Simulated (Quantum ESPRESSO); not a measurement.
# RbBr (Fm-3m) in Quantum ESPRESSO: notebook

The runs below take RbBr through single point, equation of state, with LDA.

All numbers are computed with Quantum ESPRESSO 7.5; they aren't measurements. Logs are shortened: lines on timing, memory, paths and dates and some standing lists are left out, and cuts for length are marked.

**1. The structure**

The structure is cubic, space group Fm-3m (No. 225). The conventional cell has a = 6.854 Å, b = 6.854 Å, c = 6.854 Å, α = 90.00°, β = 90.00°, γ = 90.00°. Rb (site symmetry m-3m) is surrounded by 6 Br at 3.43 Å. Br (site symmetry m-3m) has 6 Rb at 3.43 Å as nearest neighbours.

**2. Single point, LDA, 37.83 Å³/atom**

Input file pw.in:

```
&CONTROL
  calculation = 'scf'
  prefix = 'pwscf'
  outdir = './tmp'
  pseudo_dir = './pseudo'
  tprnfor = .true.
  tstress = .true.
  disk_io = 'nowf'
/
&SYSTEM
  ibrav = 0
  nat = 2
  ntyp = 2
  ecutwfc = 44
  nbnd = 14
  occupations = 'smearing'
  smearing = 'fd'
  degauss = 0.00367493
/
&ELECTRONS
  conv_thr = 4d-10
  electron_maxstep = 120
  mixing_beta = 0.5
/
ATOMIC_SPECIES
Rb    85.4678 Rb.upf
Br    79.9040 Br.upf
CELL_PARAMETERS angstrom
   0.0000000000    3.3570415946    3.3570415946
   3.3570415946    0.0000000000    3.3570415946
   3.3570415946    3.3570415946    0.0000000000
ATOMIC_POSITIONS crystal
Rb     0.0000000000    0.0000000000    0.0000000000
Br     0.5000000000    0.5000000000    0.5000000000
K_POINTS automatic
7 7 7 0 0 0
```

Potentials or basis: PseudoDojo 0.4.1 SR LDA standard.

Command:

```console
OMP_NUM_THREADS=1 pw.x -in pw.in > pw.out
```

pw.out:

```text
This program is part of the open-source Quantum ESPRESSO suite
     for quantum simulation of materials; please cite
[... 9 lines left out ...]
     --------------------
     sticks:   dense  smooth     PW     G-vecs:    dense   smooth      PW
     Sum         967     967    295                20107    20107    3287

     Using Slab Decomposition

     bravais-lattice index     =            0
     lattice parameter (alat)  =       8.9716  a.u.
     unit-cell volume          =     510.6188 (a.u.)^3
     number of atoms/cell      =            2
     number of atomic types    =            2
     number of electrons       =        16.00
     number of Kohn-Sham states=           14
     kinetic-energy cutoff     =      44.0000  Ry
     charge density cutoff     =     176.0000  Ry
     scf convergence threshold =      4.0E-10
     mixing beta               =       0.5000
     number of iterations used =            8  plain     mixing
     Exchange-correlation= SLA  PW   NOGX NOGC
                           (   1   4   0   0   0   0   0)

     celldm(1)=   8.971614  celldm(2)=   0.000000  celldm(3)=   0.000000
     celldm(4)=   0.000000  celldm(5)=   0.000000  celldm(6)=   0.000000

     crystal axes: (cart. coord. in units of alat)
               a(1) = (   0.000000   0.707107   0.707107 )
               a(2) = (   0.707107   0.000000   0.707107 )
               a(3) = (   0.707107   0.707107   0.000000 )

     reciprocal axes: (cart. coord. in units 2 pi/alat)
               b(1) = ( -0.707107  0.707107  0.707107 )
               b(2) = (  0.707107 -0.707107  0.707107 )
               b(3) = (  0.707107  0.707107 -0.707107 )

     PseudoPot. # 1 for Rb read from file:
     Rb.upf
     Pseudo is Norm-conserving + core correction, Zval =  9.0
     Generated using ONCVPSP code by D. R. Hamann
     Using radial grid of 2226 points,  6 beta functions with:
                l(1) =   0
                l(2) =   0
                l(3) =   1
                l(4) =   1
                l(5) =   2
                l(6) =   2

     PseudoPot. # 2 for Br read from file:
     Br.upf
     Pseudo is Norm-conserving + core correction, Zval =  7.0
     Generated using ONCVPSP code by D. R. Hamann
     Using radial grid of 1084 points,  6 beta functions with:
                l(1) =   0
                l(2) =   0
                l(3) =   1
                l(4) =   1
                l(5) =   2
                l(6) =   2

     atomic species   valence    mass     pseudopotential
     Rb                9.00    85.46780     Rb( 1.00)
     Br                7.00    79.90400     Br( 1.00)

     48 Sym. Ops., with inversion, found

   Cartesian axes

     site n.     atom                  positions (alat units)
         1        Rb     tau(   1) = (   0.0000000   0.0000000   0.0000000  )
         2        Br     tau(   2) = (   0.7071068   0.7071068   0.7071068  )

     number of k points=    20  Fermi-Dirac smearing, width (Ry)=  0.0037
                       cart. coord. in units 2pi/alat
        k(    1) = (   0.0000000   0.0000000   0.0000000), wk =   0.0058309
        k(    2) = (   0.1010153   0.1010153  -0.1010153), wk =   0.0466472
        k(    3) = (   0.2020305   0.2020305  -0.2020305), wk =   0.0466472
        k(    4) = (   0.3030458   0.3030458  -0.3030458), wk =   0.0466472
        k(    5) = (   0.2020305  -0.0000000   0.0000000), wk =   0.0349854
        k(    6) = (   0.3030458   0.1010153  -0.1010153), wk =   0.1399417
[... 12 lines left out ...]
        k(   19) = (  -0.1010153  -0.5050763   0.7071068), wk =   0.1399417
        k(   20) = (   0.0000000  -0.4040610   0.6060915), wk =   0.1399417

     Dense  grid:    20107 G-vectors     FFT dimensions: (  40,  40,  40)

     Initial potential from superposition of free atoms

     starting charge      15.9799, renormalised to      16.0000
     Starting wfcs are    9 randomized atomic wfcs +    5 random wfcs

     Self-consistent Calculation

     iteration #  1     ecut=    44.00 Ry     beta= 0.50
     Davidson diagonalization with overlap
     ethr =  1.00E-02,  avg # of iterations =  7.2

     Threshold (ethr) on eigenvalues was too large:
     Diagonalizing with lowered threshold

     Davidson diagonalization with overlap
     ethr =  2.87E-04,  avg # of iterations =  2.9

     total energy              =     -86.03093671 Ry
     estimated scf accuracy    <       0.04511293 Ry
[... 43 lines left out ...]
     iteration #  8     ecut=    44.00 Ry     beta= 0.50
     Davidson diagonalization with overlap
     ethr =  4.75E-11,  avg # of iterations =  2.0

     End of self-consistent calculation

          k = 0.0000 0.0000 0.0000 (  2565 PWs)   bands (ev):

   -22.8203 -10.9070  -6.8989  -6.8989  -6.8989   1.4140   1.4140   1.4140
     5.5173   8.4645   8.4645   8.4645   9.4633   9.4633

          k = 0.1010 0.1010-0.1010 (  2538 PWs)   bands (ev):
[... 11 lines left out ...]
   -22.8071 -10.9618  -6.9077  -6.9077  -6.8426   0.2875   0.9993   0.9993
     7.9358   8.9176  10.5314  10.5314  11.5436  11.5436

          k = 0.2020-0.0000 0.0000 (  2541 PWs)   bands (ev):

   -22.8168 -10.9168  -6.9172  -6.9172  -6.8695   0.9928   1.3659   1.3659
     6.1496   7.9294   9.0187   9.0187   9.6345  10.1556

          k = 0.3030 0.1010-0.1010 (  2528 PWs)   bands (ev):
[... 21 lines left out ...]
   -22.8140 -10.9286  -6.9375  -6.8934  -6.8649   0.8015   1.1699   1.3071
     6.7229   8.1305   8.9459   9.5099  10.0510  10.5562

          k = 0.4041-0.0000 0.0000 (  2517 PWs)   bands (ev):

   -22.8093 -10.9032  -6.9587  -6.9587  -6.9338   0.6716   1.2882   1.2882
     7.1520   7.2484  10.0804  10.5000  10.5000  11.1732

          k = 0.5051 0.1010-0.1010 (  2511 PWs)   bands (ev):
[... 6 lines left out ...]
   -22.8035 -10.8984  -7.0646  -6.9521  -6.9246   0.6932   0.9870   1.0798
     7.6979   9.0080  10.0194  10.3877  11.2075  11.7006

          k = 0.0000-0.4041 0.4041 (  2514 PWs)   bands (ev):

   -22.8049 -10.9207  -7.0394  -6.9222  -6.8792   0.5221   1.0021   1.0780
     8.2195   8.5808   9.8083  10.3167  10.8409  12.7180

          k = 0.6061-0.0000 0.0000 (  2506 PWs)   bands (ev):

   -22.8034 -10.8544  -7.1145  -6.9923  -6.9923   0.8482   1.2509   1.2509
     6.7055   8.2546  10.5319  10.6284  11.2928  12.1434

          k =-0.0000-0.6061 0.6061 (  2518 PWs)   bands (ev):

   -22.8025 -10.8577  -7.1351  -6.9853  -6.9774   0.9240   1.0855   1.1934
     6.9365   8.8291  10.0435  10.6819  10.8945  12.0219

          k = 0.4041 0.2020 0.0000 (  2517 PWs)   bands (ev):

   -22.8078 -10.9196  -6.9835  -6.9336  -6.8911   0.5899   1.0817   1.2095
     7.6598   7.7326  10.2486  10.3559  10.7198  11.2677

          k =-0.2020-0.4041 0.6061 (  2509 PWs)   bands (ev):
[... 6 lines left out ...]
   -22.8031 -10.8752  -7.0886  -7.0207  -6.9194   0.8336   1.0339   1.1589
     7.2743   8.7567   9.7926  10.7452  11.1866  12.0525

          k = 0.0000-0.4041 0.6061 (  2518 PWs)   bands (ev):

   -22.8027 -10.8854  -7.0843  -7.0295  -6.8825   0.7784   1.0068   1.0584
     7.9432   8.6892   9.7225  10.0954  11.8398  12.1125

     the Fermi energy is     4.0834 ev

!    total energy              =     -86.04037267 Ry
     estimated scf accuracy    <          4.4E-11 Ry
     smearing contrib. (-TS)   =      -0.00000000 Ry
     internal energy E=F+TS    =     -86.04037267 Ry

     The total energy is F=E-TS. E is the sum of the following terms:
     one-electron contribution =     -17.85435402 Ry
     hartree contribution      =      14.08633050 Ry
     xc contribution           =     -24.47354546 Ry
     ewald contribution        =     -57.79880370 Ry

     convergence has been achieved in   8 iterations

     Forces acting on atoms (cartesian axes, Ry/au):

     atom    1 type  1   force =     0.00000000    0.00000000    0.00000000
     atom    2 type  2   force =     0.00000000    0.00000000   -0.00000000

     Total force =     0.000000     Total SCF correction =     0.000000

     Computing stress (Cartesian axis) and pressure

          total   stress  (Ry/bohr**3)                   (kbar)     P=       -4.06
  -0.00002763   0.00000000   0.00000000           -4.06        0.00        0.00
   0.00000000  -0.00002763   0.00000000            0.00       -4.06        0.00
   0.00000000   0.00000000  -0.00002763            0.00        0.00       -4.06

=------------------------------------------------------------------------------=
   JOB DONE.
=------------------------------------------------------------------------------=
```

It took 8.7 s on 1 thread of Arm Neoverse V2, shared host; peak memory 0.05 GiB.

What came out:

```yaml
Free_energy: -1170.6389 eV
Pressure: -0.4 GPa
Band_gap_on_the_k_mesh: 4.10 eV, direct
```

**3. Single point, LDA, 38.64 Å³/atom**

Changes to pw.in since step 2:

```diff
@@ -28,5 +28,5 @@
 CELL_PARAMETERS angstrom
-   0.0000000000    3.3570415946    3.3570415946
-   3.3570415946    0.0000000000    3.3570415946
-   3.3570415946    3.3570415946    0.0000000000
+   0.0000000000    3.3806835115    3.3806835115
+   3.3806835115    0.0000000000    3.3806835115
+   3.3806835115    3.3806835115    0.0000000000
 ATOMIC_POSITIONS crystal
```

Potentials or basis: PseudoDojo 0.4.1 SR LDA standard.

Command:

```console
OMP_NUM_THREADS=1 pw.x -in pw.in > pw.out
```

It took 8.8 s on 1 thread of Arm Neoverse V2, shared host; peak memory 0.05 GiB.

It converged, with:

| Item | Value |
| --- | --- |
| Free energy | -1170.6336 eV |
| Pressure | -0.7 GPa |
| Band gap on the k mesh | 4.05 eV, direct |

**4. Single point, LDA, 39.44 Å³/atom**

Changes to pw.in since step 3:

```diff
@@ -28,5 +28,5 @@
 CELL_PARAMETERS angstrom
-   0.0000000000    3.3806835115    3.3806835115
-   3.3806835115    0.0000000000    3.3806835115
-   3.3806835115    3.3806835115    0.0000000000
+   0.0000000000    3.4039993070    3.4039993070
+   3.4039993070    0.0000000000    3.4039993070
+   3.4039993070    3.4039993070    0.0000000000
 ATOMIC_POSITIONS crystal
```

Command:

```console
OMP_NUM_THREADS=1 pw.x -in pw.in > pw.out
```

It took 8.8 s on 1 thread of Arm Neoverse V2, shared host; peak memory 0.05 GiB.

Results (log left out):

```
Free energy            : -1170.6251 eV
Pressure               : -1.0 GPa
Band gap on the k mesh : 4.00 eV, direct
```

**5. Single point, LDA, 40.25 Å³/atom**

Changes to pw.in since step 4:

```diff
@@ -28,5 +28,5 @@
 CELL_PARAMETERS angstrom
-   0.0000000000    3.4039993070    3.4039993070
-   3.4039993070    0.0000000000    3.4039993070
-   3.4039993070    3.4039993070    0.0000000000
+   0.0000000000    3.4270000000    3.4270000000
+   3.4270000000    0.0000000000    3.4270000000
+   3.4270000000    3.4270000000    0.0000000000
 ATOMIC_POSITIONS crystal
```

Command:

```console
OMP_NUM_THREADS=1 pw.x -in pw.in > pw.out
```

Run time: 8.8 s. Hardware: 1 thread of Arm Neoverse V2, shared host; peak memory 0.05 GiB.

The run converged. Its results:

```yaml
Free_energy: -1170.6140 eV
Pressure: -1.3 GPa
Band_gap_on_the_k_mesh: 3.95 eV, direct
```

**6. Single point, LDA, 41.05 Å³/atom**

Changes to pw.in since step 5:

```diff
@@ -28,5 +28,5 @@
 CELL_PARAMETERS angstrom
-   0.0000000000    3.4270000000    3.4270000000
-   3.4270000000    0.0000000000    3.4270000000
-   3.4270000000    3.4270000000    0.0000000000
+   0.0000000000    3.4496960257    3.4496960257
+   3.4496960257    0.0000000000    3.4496960257
+   3.4496960257    3.4496960257    0.0000000000
 ATOMIC_POSITIONS crystal
```

Potentials or basis: PseudoDojo 0.4.1 SR LDA standard.

Command:

```console
OMP_NUM_THREADS=1 pw.x -in pw.in > pw.out
```

It took 9 s on 1 thread of Arm Neoverse V2, shared host; peak memory 0.06 GiB.

Results (log left out):

```
Free energy            : -1170.6004 eV
Pressure               : -1.5 GPa
Band gap on the k mesh : 3.90 eV, direct
```

Caveat: an odd mesh through Γ misses points on the zone boundary, where band edges often lie.

**7. Single point, LDA, 41.86 Å³/atom**

Changes to pw.in since step 6:

```diff
@@ -28,5 +28,5 @@
 CELL_PARAMETERS angstrom
-   0.0000000000    3.4496960257    3.4496960257
-   3.4496960257    0.0000000000    3.4496960257
-   3.4496960257    3.4496960257    0.0000000000
+   0.0000000000    3.4720972769    3.4720972769
+   3.4720972769    0.0000000000    3.4720972769
+   3.4720972769    3.4720972769    0.0000000000
 ATOMIC_POSITIONS crystal
```

Command:

```console
OMP_NUM_THREADS=1 pw.x -in pw.in > pw.out
```

Run time: 9 s. Hardware: 1 thread of Arm Neoverse V2, shared host; peak memory 0.06 GiB.

Results (log left out):

```yaml
Free_energy: -1170.5849 eV
Pressure: -1.7 GPa
Band_gap_on_the_k_mesh: 3.86 eV, direct
```

Caveat: an odd mesh through Γ misses points on the zone boundary, where band edges often lie.

**8. Single point, LDA, 42.66 Å³/atom**

Changes to pw.in since step 7:

```diff
@@ -28,5 +28,5 @@
 CELL_PARAMETERS angstrom
-   0.0000000000    3.4720972769    3.4720972769
-   3.4720972769    0.0000000000    3.4720972769
-   3.4720972769    3.4720972769    0.0000000000
+   0.0000000000    3.4942131424    3.4942131424
+   3.4942131424    0.0000000000    3.4942131424
+   3.4942131424    3.4942131424    0.0000000000
 ATOMIC_POSITIONS crystal
```

Command:

```console
OMP_NUM_THREADS=1 pw.x -in pw.in > pw.out
```

It took 9.9 s on 1 thread of Arm Neoverse V2, shared host; peak memory 0.06 GiB.

Results (log left out):

```yaml
Free_energy: -1170.5676 eV
Pressure: -1.8 GPa
Band_gap_on_the_k_mesh: 3.82 eV, direct
```

Caveat: an odd mesh through Γ misses points on the zone boundary, where band edges often lie.

**9. Equation of state, LDA**

Potentials or basis: PseudoDojo 0.4.1 SR LDA standard.

This step only gathers the single runs of the series.

What came out:

| Property | Result |
| --- | --- |
| Equilibrium volume | 37.06 Å³/atom (rough: see the caveat) |
| Bulk modulus | 18.5 GPa (rough) |

Energy against volume, from the lowest point:
```
volume (Å³/atom)  energy (meV/atom)
          37.833               0.00
          38.638               2.67
          39.443               6.90
          40.248              12.48
          41.053              19.23
          41.858              27.00
          42.663              35.67
```

Caveat: the minimum lies near or beyond the end of the volumes run.
